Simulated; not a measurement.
The system is SrFeO3.

```
Sr Fe O
1.0
     3.82881    0.00000    0.00000
     0.00000    3.82881    0.00000
     0.00000    0.00000    3.82881
Sr Fe O
1 1 3
Direct
  0.00000 0.00000 0.00000
  0.50000 0.50000 0.50000
  0.50000 0.50000 0.00000
  0.50000 0.00000 0.50000
  0.00000 0.50000 0.50000
```

The cell is a database's computed one.

Base run:

```yaml
Program: an electronic-structure code
Functional: PBEsol
Potentials_or_basis: built-in PAW
Cutoff: "420 eV (not typed: the program's choice for these potentials)"
k_mesh: 7 × 7 × 7
Occupations: fermi-dirac, width 0.05 eV
Spin: no spin polarisation
```

Its results: band gap on the k mesh none (metal or under the smearing width); pressure -11.4 GPa.

Problem. The run is repeated on the same cell with these changes: spin from no spin polarisation to non-collinear spin, ferromagnetic start, spin-orbit coupling; potential files from those of the base run to others of the same set. What comes out?

Solution. Band gap on the k mesh none (metal or under the smearing width); pressure -6.2 GPa; net moment 3.33 μB per cell.

Caveats: semilocal functionals often make such compounds metallic where correlation or magnetic order opens a gap, which also shifts bond lengths; the PAW data sets come from PBE, with cores solved anew for the run's functional, which leaves a small shift of forces and pressure; a cell with one magnetic atom can't hold antiferromagnetic order, which such compounds often take (some runs); the thresholds are loose for stress (some runs).

Wall-clock times with 5 atoms in the input: PBEsol single point, 2.6 s; PBEsol band structure with spin-orbit coupling, 2.2 min. They ran on 2 threads of AMD EPYC 7571. Launch command: `dft run input.yaml --threads 2 --pin off --max-ram 5632MiB --backend cpu --events-out ev --progress --plain --runs-dir out`. The times give a sense of scale, and aren't a controlled comparison. The hosts were shared, so the times are rough. The program was a development build.
